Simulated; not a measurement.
CSO under changes of volume

One of the cells (26.051 Å³/atom); the others are scaled copies at fixed shape and fractional positions:

```
CELL_PARAMETERS angstrom
2.60072 -3.62786 0.00000
2.60072 3.62786 0.00000
-0.93099 0.00000 4.14162
ATOMIC_POSITIONS crystal
S 0.31168 0.31168 0.99850
O 0.78374 0.78374 0.43643
C 0.58039 0.58039 0.24835
```

The cell comes from a database or a generator and needn't be the stable form of this composition.

| Property | Result |
| --- | --- |
| Program | unnamed code |
| Functional | r2SCAN |
| Potentials or basis | built-in PAW |
| Cutoff | 500 eV (not typed: the program's choice for these potentials) |
| k mesh | 7 × 7 × 7 |
| Occupations | fermi-dirac, width 0.05 eV |
| Spin | no spin polarisation |

```tsv
volume (Å³/atom)	energy over the lowest point (meV/atom)	pressure (GPa)	gap on the mesh (eV)	largest force (eV/Å)
24.488	?	?	?	?
25.009	0.93	1.0	5.47	1.068
25.530	0.00	-0.4	5.42	1.291
26.051	3.38	-1.7	5.37	1.653
26.572	10.68	-2.8	5.32	2.378
27.093	21.51	-3.8	5.27	3.055
27.614	35.54	-4.8	5.21	3.688
```

**Question.** What does the run at 24.488 Å³/atom give?

**Answer.** Energy over the lowest point 6.64 meV/atom; pressure 2.5 GPa; gap on the mesh 5.52 eV; largest force 1.671 eV/Å.

Worked out: A Birch-Murnaghan fit of order 3 (a polynomial in V^(-2/3)) to the other rows has its minimum at 25.38 Å³/atom with B0 = V·E''(V) = 67 GPa and B' = 3.9 at fixed shape and positions, which overstates the stiffness. It gives 6.64 meV/atom at 24.488 Å³/atom, against the run's 6.64, and -dE/dV = 2.5 GPa, against 2.5. A straight line through the other rows of the gap, of slope -2.59 eV per unit of ln V, extrapolates to 5.53 eV, against the run's 5.52.

Energies are extrapolated to zero smearing.

Caveats: odd divisions of the mesh miss points on the zone boundary, where band edges often lie, so the gap on the mesh can be too wide; the PAW data sets come from PBE, with cores solved anew for the run's functional, which leaves a small shift of forces and pressure; forces of over 1 eV/Å show positions far from the minimum, so gaps and moduli don't describe the material at rest.

A mesh can miss the band edges.

Timing: 7 timed runs behind this (r2SCAN single point; inputs of 3 atoms) took 11 to 17 s of wall time each (median 13 s), on 2 threads of Arm Neoverse V1. Launch command: `dft run input.yaml --threads 2 --pin off --max-ram 5632MiB --backend cpu --events-out ev --progress --plain --runs-dir out`. The hosts were shared, so the times are rough. The program was a development build.
